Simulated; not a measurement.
# Zr$_{2}$Au

```xyz
3
Lattice="-1.6360 1.6360 5.7500 1.6360 -1.6360 5.7500 1.6360 1.6360 -5.7500" Properties=species:S:1:pos:R:3 pbc="T T T"
Zr    0.0000    0.0000    3.9100
Zr    0.0000    0.0000    7.5900
Au    0.0000    0.0000    0.0000
```

Atom numbers follow the list: Zr1, Zr2, Au3.

Conventional cell: a = 3.272 Å, b = 3.272 Å, c = 11.500 Å, α = 90.00°, β = 90.00°, γ = 90.00°. Zr (atom 1) is surrounded by 4 Au at 2.96 Å and 8 Zr at 3.10 to 3.27 Å. Au (atom 3) is surrounded by 8 Zr at 2.96 Å and 4 Au at 3.27 Å.

The geometry is COD entry 1510330, unchecked; take it as a test cell.

Spin polarisation is left out, and whether a magnetic state lies lower isn't shown here.

Spin–orbit coupling is left out, though it moves levels of the heavy atoms by tenths of an eV or more.

Level of theory: DFT, PBE, all-electron LAPW, scalar-relativistic.

The runs use a Γ-centred 17×17×17 k mesh, Fermi–Dirac smearing of 0.05 eV, basis error target 0.5 meV/atom, no spin polarisation.

- Density of states at the Fermi level (0.2 eV bin): 1.38 states/eV per cell
- Pressure at this cell: 5.02 GPa
- Löwdin charges (with 0.34 e of the cell spilling out of the atomic basis, so their sizes and signs hang on that basis): Zr1 0.00, Au3 0.34 e
- Largest force: 0.072 eV/Å on Zr1
- Volume per atom: 20.52 Å³

Question: Band gap: what does the calculation give?

Answer: none: with an odd electron count and no spin polarisation the bands can't all be full, a metal in this set-up (spin order or a larger cell could open a gap).

Question: Predict this quantity. Stress xx, yy, zz (compression positive).

Answer: 4.93, 4.93, 5.18 GPa.

The run behind this (3 atoms in its input) took 6.7 min on one thread of Arm Neoverse V2. The command was `dft run input.yaml --threads 1 --pin off --max-ram 3072MiB --backend cpu --events-out ev --progress --plain --runs-dir out`. The host was shared with other jobs. The program was a development build.
